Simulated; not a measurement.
## GdNi2B2C: what a change of scf.occupations.method, scf.occupations.width does

All numbers are calculated (PBE, collinear spin, no spin-orbit coupling; PAW set soft_2, 420 eV, k-mesh 5×5×5), not measured. These are the settings of the reference run.

Cell:

```
cell
1.0
     3.5838    3.5838    0.0000
     1.7919    1.7919    5.1553
     7.1675   -3.5838    0.0000
B C Gd Ni
6 3 3 6
Direct
  0.6451 0.7098 0.0000
  0.9784 0.7098 0.3333
  0.3118 0.7098 0.6667
  0.3549 0.2902 0.0000
  0.6882 0.2902 0.3333
  0.0216 0.2902 0.6667
  0.5000 0.0000 0.0000
  0.8333 0.0000 0.3333
  0.1667 0.0000 0.6667
  0.0000 0.0000 0.0000
  0.3333 0.0000 0.3333
  0.6667 0.0000 0.6667
  0.0833 0.5000 0.8333
  0.4167 0.5000 0.1667
  0.7500 0.5000 0.5000
  0.9167 0.5000 0.1667
  0.2500 0.5000 0.5000
  0.5833 0.5000 0.8333
```

The reference run of this cell is solved again as a single point with these keys changed:

| key | reference run | changed run |
| --- | --- | --- |
| scf.occupations.method | gaussian | cold |
| scf.occupations.width | 0.05 | 0.001 |

Does this change matter?



```
                                    quantity  reference run  changed run
energy, changed less reference (meV an atom)              0          0.0
                              pressure (GPa)            0.0          0.0
                        largest force (eV/Å)           0.01         0.04
                        gap on the mesh (eV)           0.00         0.00
                     moment of the cell (μB)          21.32        21.30
```

The results hardly move, so these settings together matter little here. It took 18 iterations.

Caveats: the reference run: Gd without a U keeps its half-filled shell, but its 4f levels lie too near the Fermi level; the reference run: open f or d shells may hold a state above the lowest; a single point, atoms not relaxed again.

Timing: 3 timed runs behind this (inputs of 6 to 18 atoms) took 25 to 38 s of wall time each, on 8 threads of Arm Neoverse V2. For example: PBE single point (18 atoms), 30 s; PBE cell relaxation (6 atoms), 38 s. Launch command: `dft run input.yaml --threads 8 --pin off --max-ram 14336MiB --backend cpu --events-out ev --progress --plain --runs-dir out`. This isn't a like-for-like benchmark. The hosts were shared, so the times are rough. The program was a development build.
